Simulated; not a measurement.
VIr:

```
Ir V
1.0
     2.89550   -3.37800    0.00000
     2.89550    3.37800    0.00000
     0.00000    0.00000    2.79600
Ir V
2 2
Direct
  0.22000 0.78000 0.50000
  0.78000 0.22000 0.50000
  0.72000 0.72000 0.00000
  0.28000 0.28000 0.00000
```

* Program: an electronic-structure code
* Task: single point
* Functional: PBE
* Potentials or basis: built-in PAW
* Cutoff: 420 eV (not typed: the program's choice for these potentials)
* k mesh: 6 × 6 × 9
* Occupations: fermi-dirac, width 0.05 eV
* Spin: collinear spin, ferromagnetic start
* Starting moments: [0.6, 0.6, 2.0, 2.0] μB

On this cell: pressure 3.9 GPa; largest force 1.183 eV/Å; net moment 0.41 μB per cell; site moments Ir -0.01; V +0.19 μB; band gap on the k mesh none (metal or under the smearing width).

The same run follows on a disturbed copy (atoms moved at random, drawn with an rms of 0.05 Å):

```
CELL_PARAMETERS angstrom
2.89550 -3.37800 0.00000
2.89550 3.37800 0.00000
0.00000 0.00000 2.79600
ATOMIC_POSITIONS crystal
Ir 0.22737 0.78713 0.50485
Ir 0.77685 0.21327 0.50033
V 0.72390 0.71907 0.99042
V 0.27712 0.28292 0.99950
```

Q: What changes?

A: The energy (extrapolated to zero smearing) moves by +7.5 meV/atom; pressure 4.3 GPa; largest force 1.250 eV/Å; net moment 0.44 μB per cell; site moments Ir -0.01; V +0.20 μB; band gap on the k mesh none (metal or under the smearing width).

Forces in eV/Å, atoms in the order of the input:
```
Ir  -0.456 -0.082 -0.164
Ir   0.433  0.200 -0.058
V   -1.227 -0.117  0.176
V    1.249 -0.001  0.046
```

Stress tensor (GPa, compression positive):
```
 2.99  1.81 -0.34
 1.81  6.73  0.00
-0.34  0.00  3.23
```

Caveats: the starting moments weren't kept; forces of over 1 eV/Å show positions far from the minimum, so gaps and moduli don't describe the material at rest (some runs).

Time and hardware: of two timed runs behind this (PBE single point; inputs of 4 atoms), the shorter needed 10 s of wall time and the longer 42 s, on 2 threads of Arm Neoverse V2. Launch command: `dft run input.yaml --threads 2 --pin off --max-ram 5120MiB --backend cpu --events-out ev --progress --plain --runs-dir out`. The hosts were shared, so the times are rough. The program was a development build.
